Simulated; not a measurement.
# HfIr3: enthalpy against pressure

HfIr3, Pm-3m, a = 3.924 Å. The structure is a COD entry; whether it is the stable form wasn't checked. The program: PBEsol, PAW, 420 eV, Γ-centred 12×12×12 mesh on 4 atoms, Gaussian smearing 0.10 eV; no spin polarisation. Cell and atoms are relaxed at each pressure, and no other structure is tried, so the rows at high pressure may lie past a change of phase. y is the enthalpy over the state at zero pressure; there V0 = 15.101 Å³/atom. The pressures are the targets, met within 0.04 GPa.

```tsv
P (GPa)	y (eV/atom)
-3.0	-0.2842
0.0	0.0000
3.0	0.2814
8.0	?
15.0	1.3820
30.0	2.7095
60.0	5.2374
```

Fit y = c1 P + c2 P² + c3 P³ to the other rows, say what c1 and c2 mean, and predict the missing value.

Least squares on the rows shown. y = 0.094198 P − 0.00014382 P² + 4.7816×10⁻⁷ P³. Since dH/dP = V, c1 is V0: 0.094198 eV/GPa × 160.2 = 15.091 Å³ against 15.101; c2 = −V0/(2B0) gives B0 = 327 GPa, where a Birch–Murnaghan fit to the volumes of the same runs (not shown) gives 306 GPa: a cubic over this range folds the higher terms into c2. At P = 8.0 the fit asked for gives 0.7446 eV/atom. The run gave 0.7446 eV/atom, the same to the digits shown.

Spin–orbit coupling is left out, which can shift energies with elements as heavy as these.

Cost: 7 of the runs behind this (inputs of 4 atoms) needed 41 to 60 s of wall time each (median 43 s), on one thread of Arm Neoverse V2. For example: PBEsol cell relaxation, 50 s. Launch command: `dft run input.yaml --threads 1 --pin off --max-ram 2560MiB --backend cpu --events-out ev --progress --plain --runs-dir out`. The hosts were shared with other jobs. The program was a development build.
